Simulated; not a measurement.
Formation energy of EuIrGe3

Computed with an electronic-structure code (plane waves, PAW, 420 eV cutoff): PBE, scalar-relativistic, collinear spin, Γ-centred 10×10×10 mesh, 0.05 eV Gaussian smearing; PAW files: the program's generated set soft_2.

The chain of runs began from a structure of the Materials Project database, expanded in volume; all values here are this work's own. Such entries can be computed or ordered models and not known phases.

It takes space group I4mm (No. 107, tetragonal). Conventional cell: a = 4.455 Å, b = 4.455 Å, c = 10.135 Å, α = 90.00°, β = 90.00°, γ = 90.00°. Around Eu (site symmetry 4mm) lie 12 Ge at 3.26 to 3.44 Å and 5 Ir at 3.51 Å. Ge (site symmetry 2mm) has 2 Ir at 2.47 Å and 2 Ge at 2.74 Å as nearest neighbours. Ge (site symmetry 4mm) has 1 Ir at 2.40 Å and 4 Ge at 2.74 Å as nearest neighbours. Ir (site symmetry 4mm) has 5 Ge at 2.40 to 2.47 Å as nearest neighbours. (Neighbours are counted to 15 % beyond the shortest distance.)

The elements were computed in their standard states with the same datasets, cutoff and functional. The compound's run is ferromagnetic, with site spin moments Eu 6.69 μB. Absolute energies hang on the potentials; compare differences alone.

Energy of the relaxed cell (5 atoms, smearing extrapolated to zero): -33589.774 eV. Elements, in eV/atom: Eu -8766.469, Ge -4294.984, Ir -11935.311.

Q: What is the formation energy?

A: [-33589.774 − (1 × -8766.469 + 3 × -4294.984 + 1 × -11935.311)] / 5 = -0.61 eV/atom, or -59 kJ per mole of atoms.

The value is for 0 K, without zero-point energy. A negative value shows stability against the elements alone, not against other compounds or structures.

Without a U the 4f levels of Eu lie too near the Fermi level, so their share of the states there, and what hangs on it, is overstated. Scalar-relativistic only: spin–orbit splittings of the heavy atoms' levels are missing. The run wasn't fully tested for a lower electronic state. Site moments are of spin, integrated over atomic spheres.

Time and hardware: a run of the calculation behind this (5 atoms in its input, 2 SCF iterations) took 3.2 min of wall time on 4 threads of Arm Neoverse V2, with a peak memory of 2.1 GiB. The command was `dft run input.yaml --threads 4 --pin off --max-ram 7168MiB --backend cpu --events-out ev --progress --plain --runs-dir out`. The host was shared, so the time is rough. The program was a development build.
